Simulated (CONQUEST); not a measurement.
## TiRu under changes of volume

One of the cells (14.425 Å³/atom); the others are scaled copies at fixed shape and fractional positions:

```xyz
2
Lattice="3.0670 0.0000 0.0000 0.0000 3.0670 0.0000 0.0000 0.0000 3.0670" Properties=species:S:1:pos:R:3 pbc="T T T"
Ru    0.0000    0.0000    0.0000
Ti    1.5335    1.5335    1.5335
```

```yaml
Program: CONQUEST 1.3
Functional: PBE
Potentials_or_basis: PseudoDojo NC PBE, DZP, grid of 32 × 32 × 32 points
k_mesh: 7 × 7 × 7
Occupations: fermi-dirac, width 0.05 eV
Spin: no spin polarisation
```

```tsv
volume (Å³/atom)	energy over the lowest point (meV/atom)	pressure (GPa)
13.559	?	?
13.848	43.31	15.8
14.136	19.86	10.5
14.425	5.00	5.3
14.713	0.00	0.4
15.002	1.88	-2.9
15.290	11.35	-7.3
```

Question: What does the run at 13.559 Å³/atom give?

Answer: Energy over the lowest point 78.44 meV/atom; pressure 22.4 GPa.

Worked out: A Birch-Murnaghan fit of order 3 (a polynomial in V^(-2/3)) to the other rows has its minimum at 14.77 Å³/atom with B0 = V·E''(V) = 219 GPa and B' = 3.8. It gives 77.61 meV/atom at 13.559 Å³/atom, against the run's 78.44, and -dE/dV = 22.1 GPa, against 22.4.

Energies are extrapolated to zero smearing.

Caveats: the basis of atomic orbitals isn't converged, which shifts pressures, moduli and gaps.

Time and hardware: 7 timed runs behind this (PBE equation of state) needed 43 to 57 s of wall time each (median 49 s), on one thread of AMD EPYC 9R45 (Zen 5). Launch command: `Conquest`. The hosts were shared with other jobs, which can slow a run.
